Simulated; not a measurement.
Starting structure, 1 TaCl5 a cell, upright, over a hollow O-O site (HfO₂, Fm-3m (No. 225), (1 1 0) face):

```xyz
54
Lattice="7.1741 0.0000 0.0000 0.0000 10.1458 0.0000 0.0000 0.0000 27.9606" Properties=species:S:1:pos:R:3 pbc="T T T"
Hf    1.7935    2.5364    8.0000
Hf    1.7935    7.6093    8.0000
Hf    5.3806    2.5364    8.0000
Hf    5.3806    7.6093    8.0000
O     3.5871    3.8047    8.0000
O     3.5871    8.8775    8.0000
O     0.0000    3.8047    8.0000
O     0.0000    8.8775    8.0000
O     3.5871    6.3411    8.0000
O     3.5871    1.2682    8.0000
O     0.0000    6.3411    8.0000
O     0.0000    1.2682    8.0000
Hf    3.5871    5.0729    9.7935
Hf    3.5871    0.0000    9.7935
Hf    0.0000    5.0729    9.7935
Hf    0.0000    0.0000    9.7935
O     5.3806    6.3411    9.7935
O     5.3806    1.2682    9.7935
O     1.7935    6.3411    9.7935
O     1.7935    1.2682    9.7935
O     5.3806    8.8775    9.7935
O     5.3806    3.8047    9.7935
O     1.7935    8.8775    9.7935
O     1.7935    3.8047    9.7935
Hf    5.3806    7.6093   11.7891
Hf    5.3806    2.5364   11.7891
Hf    1.7935    7.6093   11.7891
Hf    1.7935    2.5364   11.7891
O     0.0000    8.8660   11.6247
O     0.0000    3.7931   11.6247
O     3.5871    8.8660   11.6247
O     3.5871    3.7931   11.6247
O     0.0000    1.2797   11.6247
O     0.0000    6.3526   11.6247
O     3.5871    1.2797   11.6247
O     3.5871    6.3526   11.6247
Hf    0.0000    0.0000   13.2008
Hf    0.0000    5.0729   13.2008
Hf    3.5871    0.0000   13.2008
Hf    3.5871    5.0729   13.2008
O     1.7935    1.2211   13.4504
O     1.7935    6.2940   13.4504
O     5.3806    1.2211   13.4504
O     5.3806    6.2940   13.4504
O     1.7935    3.8518   13.4504
O     1.7935    8.9247   13.4504
O     5.3806    3.8518   13.4504
O     5.3806    8.9247   13.4504
Ta    0.0000    7.6093   17.5604
Cl    0.6984    5.4284   17.5604
Cl    1.5394    9.3046   17.5604
Cl   -2.2378    8.0949   17.5604
Cl    0.0000    7.6093   19.8504
Cl    0.0000    7.6093   15.2704
```

Theory: DFT PBE+D3(BJ), scalar-relativistic, plane waves, PAW. Plane waves to 420 eV, a k mesh through Γ of 2×2×1 on the computed 54-atom cell and Gaussian smearing (0.05 eV); no spin polarisation. The cell repeats along c with a dipole correction in the vacuum.

Atoms 1, 2, 3, 4, 5, 6, 7, 8, 9, 10, 11, 12, 13, 14, 15, 16, 17, 18, 19, 20, 21, 22, 23, 24 (counted from 1) are held. The cell is fixed. Force threshold 0.04 eV/Å.

| step | E − E_final (eV) | largest force (eV/Å) |
| --- | --- | --- |
| 1 | 0.186 | 0.648 |
| 2 | 0.093 | 0.448 |
| 3 | 0.028 | 0.242 |
| 4 | 0.003 | 0.058 |
| 5 | 0.000 | 0.025 |

Q: What is the final structure?

A:
```yaml
crystal:
  lattice:
    - [7.17414, 0.00000, 0.00000]
    - [0.00000, 10.14577, 0.00000]
    - [0.00000, 0.00000, 27.96061]
  atoms:
    - { symbol: Hf, position: [0.25000, 0.25000, 0.28612] }
    - { symbol: Hf, position: [0.25000, 0.75000, 0.28612] }
    - { symbol: Hf, position: [0.75000, 0.25000, 0.28612] }
    - { symbol: Hf, position: [0.75000, 0.75000, 0.28612] }
    - { symbol: O, position: [0.50000, 0.37500, 0.28612] }
    - { symbol: O, position: [0.50000, 0.87500, 0.28612] }
    - { symbol: O, position: [0.00000, 0.37500, 0.28612] }
    - { symbol: O, position: [0.00000, 0.87500, 0.28612] }
    - { symbol: O, position: [0.50000, 0.62500, 0.28612] }
    - { symbol: O, position: [0.50000, 0.12500, 0.28612] }
    - { symbol: O, position: [0.00000, 0.62500, 0.28612] }
    - { symbol: O, position: [0.00000, 0.12500, 0.28612] }
    - { symbol: Hf, position: [0.50000, 0.50000, 0.35026] }
    - { symbol: Hf, position: [0.50000, 0.00000, 0.35026] }
    - { symbol: Hf, position: [0.00000, 0.50000, 0.35026] }
    - { symbol: Hf, position: [0.00000, 0.00000, 0.35026] }
    - { symbol: O, position: [0.75000, 0.62500, 0.35026] }
    - { symbol: O, position: [0.75000, 0.12500, 0.35026] }
    - { symbol: O, position: [0.25000, 0.62500, 0.35026] }
    - { symbol: O, position: [0.25000, 0.12500, 0.35026] }
    - { symbol: O, position: [0.75000, 0.87500, 0.35026] }
    - { symbol: O, position: [0.75000, 0.37500, 0.35026] }
    - { symbol: O, position: [0.25000, 0.87500, 0.35026] }
    - { symbol: O, position: [0.25000, 0.37500, 0.35026] }
    - { symbol: Hf, position: [0.74956, 0.74990, 0.42128] }
    - { symbol: Hf, position: [0.75036, 0.24987, 0.42224] }
    - { symbol: Hf, position: [0.25046, 0.74990, 0.42124] }
    - { symbol: Hf, position: [0.24966, 0.24987, 0.42223] }
    - { symbol: O, position: [0.99998, 0.87381, 0.41573] }
    - { symbol: O, position: [0.99998, 0.37399, 0.41591] }
    - { symbol: O, position: [0.50004, 0.87379, 0.41515] }
    - { symbol: O, position: [0.50003, 0.37377, 0.41587] }
    - { symbol: O, position: [0.99999, 0.12578, 0.41593] }
    - { symbol: O, position: [0.99999, 0.62598, 0.41573] }
    - { symbol: O, position: [0.50003, 0.12604, 0.41588] }
    - { symbol: O, position: [0.50002, 0.62603, 0.41517] }
    - { symbol: Hf, position: [0.00004, 0.99931, 0.47241] }
    - { symbol: Hf, position: [0.00003, 0.50035, 0.47238] }
    - { symbol: Hf, position: [0.49999, 0.99909, 0.47202] }
    - { symbol: Hf, position: [0.49999, 0.50065, 0.47201] }
    - { symbol: O, position: [0.24937, 0.12011, 0.48128] }
    - { symbol: O, position: [0.25186, 0.62030, 0.48034] }
    - { symbol: O, position: [0.75067, 0.12010, 0.48131] }
    - { symbol: O, position: [0.74815, 0.62030, 0.48037] }
    - { symbol: O, position: [0.24943, 0.37961, 0.48128] }
    - { symbol: O, position: [0.25207, 0.87947, 0.48028] }
    - { symbol: O, position: [0.75059, 0.37961, 0.48131] }
    - { symbol: O, position: [0.74797, 0.87944, 0.48033] }
    - { symbol: Ta, position: [0.99763, 0.75702, 0.64770] }
    - { symbol: Cl, position: [0.09451, 0.54200, 0.64638] }
    - { symbol: Cl, position: [0.20493, 0.92822, 0.64732] }
    - { symbol: Cl, position: [0.68679, 0.80346, 0.64725] }
    - { symbol: Cl, position: [0.00220, 0.75397, 0.73087] }
    - { symbol: Cl, position: [0.00227, 0.75654, 0.56444] }
```

The end is the local minimum or symmetric point that this start leads to. The slab is only 5.4 Å thick, so the energy isn't converged with thickness.

Spin–orbit coupling is left out, which can shift energies with elements as heavy as these.

The reference crystal is the fluorite-type form of HfO2, which isn't its usual structure.

Cost: 1 run of about 55 core-minutes, on Arm Neoverse V1 (shared hosts).